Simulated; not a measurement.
**Ideal shear of a crystal plane in InGaP2**

These are results of DFT PBEsol, scalar-relativistic, plane waves, PAW, not measurements. The runs took a 420 eV cutoff, a Γ-centred 4×7×3 mesh and Gaussian smearing (0.05 eV). No spin polarisation. Energies are free energies at this smearing, counted from the undisturbed cell; pressure is positive in compression.

Zero of the scan (relaxed at this level; it needn't be the usual structure):

```
In Ga P
1.0
     0.00000    2.30882   -6.56187
    -3.99900    0.00000    0.00000
    -1.99950   10.38971    0.00000
In Ga P
3 3 6
Direct
  0.49786 0.83310 0.12381
  0.49786 0.16643 0.45714
  0.49786 0.49976 0.79048
  0.99981 0.99998 0.79004
  0.99981 0.33331 0.12338
  0.99981 0.66665 0.45671
  0.64191 0.96021 0.86958
  0.64191 0.29355 0.20291
  0.64191 0.62688 0.53624
  0.11042 0.79005 0.20991
  0.11042 0.12338 0.54324
  0.11042 0.45671 0.87657
```

The cut lies on the cell's a–b face, a (1 0 -2) plane (indices in the standard cell, whose axes needn't be the Cartesian ones shown) of area 27.82 Å², between layers 2.42 Å apart. Vector c is tilted by f times 1·a − 1·b (length 8.024 Å) with the atoms' Cartesian places fixed: one unrelaxed fault a cell. The traction is dγ/du, the slope of γ against the slip u in Å.

```csv
f,γ (mJ/m²),traction (GPa)
0.0000,0,0.0
0.1000,277,7.0
0.2000,968,7.4
0.3000,999,-6.8
0.4000,327,-7.1
0.5000,29,-0.5
0.6000,263,6.7
0.7000,960,7.8
0.8000,999,-7.1
0.9000,290,-7.4
```

Question: Read off the first barrier and the stress needed to climb it, and compare with Frenkel's sinusoid.

Answer: The traction changes sign between f = 0.200 and 0.300, so by linear interpolation the first maximum lies at f = 0.252, a slip of 2.02 Å, with γ ≈ 1126 mJ/m², which stands in for the unstable fault energy γ_us, and the steepest sampled slope before it is 7.4 GPa. A sinusoid γ = γ_us sin²(πu/λ) with its maximum there has λ = 4.05 Å and a largest slope πγ_us/λ = 8.7 GPa (1 mJ/m² per Å = 0.01 GPa). The stand-in is too high: the stress and forces give a traction of 2.1 GPa across the line at this point, so it is no saddle, and slip that bends off the line crosses lower.

Question: Is there a metastable fault on this line?

Answer: The samples dip to a local minimum of 29 mJ/m² at f = 0.500. If it survives relaxation and slip across the line, it is a planar fault that lets a dislocation split into partials, more widely the lower its energy (an antiphase boundary, where the slip puts unlike atoms in each other's places).

The cut is rigid; relaxing the faces lowers these energies and usually the stresses.

Cost: 10 runs of about 16 core-minutes in all, on Arm Neoverse V1 (shared hosts).